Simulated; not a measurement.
Crystal: Nb2AsC.

```
CELL_PARAMETERS angstrom
3.35724 0.00000 0.00000
-1.67862 2.90746 0.00000
0.00000 0.00000 11.93196
ATOMIC_POSITIONS crystal
Nb 0.33333 0.66667 0.09467
Nb 0.66667 0.33333 0.59467
Nb 0.66667 0.33333 0.90533
Nb 0.33333 0.66667 0.40533
As 0.33333 0.66667 0.75000
As 0.66667 0.33333 0.25000
C 0.00000 0.00000 0.00000
C 0.00000 0.00000 0.50000
```

The cell comes from a database or a generator and needn't be the stable form of this composition.

Base run:

```yaml
Program: an electronic-structure code
Functional: PBEsol
Potentials_or_basis: built-in PAW
Cutoff: 420 eV
Density_cutoff: 1680 eV
k_mesh: 9 × 9 × 3
Occupations: fermi-dirac, width 0.05 eV
Spin: no spin polarisation
```

Its results: band gap on the k mesh none (metal or under the smearing width); pressure -7.9 GPa; largest force 0.357 eV/Å.

Question: The run is repeated on the same cell with these changes: functional from PBEsol to r2SCAN; cutoff from 420 eV to 500 eV; density cutoff from 1680 eV to 2000 eV. What comes out?

Answer: Band gap on the k mesh none (metal or under the smearing width); pressure -2.9 GPa; largest force 0.261 eV/Å.

Caveats: the PAW data sets come from PBE, with cores solved anew for the run's functional, which leaves a small shift of forces and pressure.

Not every run made on this cell is shown here.

Wall time of the runs with 8 atoms in the input: PBEsol band structure, 12 s on 4 threads of Arm Neoverse V2; r2SCAN band structure, 30 s on 4 threads of Intel Xeon at 2.5 GHz (Skylake/Cascade Lake). The times give a sense of scale, and aren't a controlled comparison. The hosts were shared with other jobs. The program was a development build.
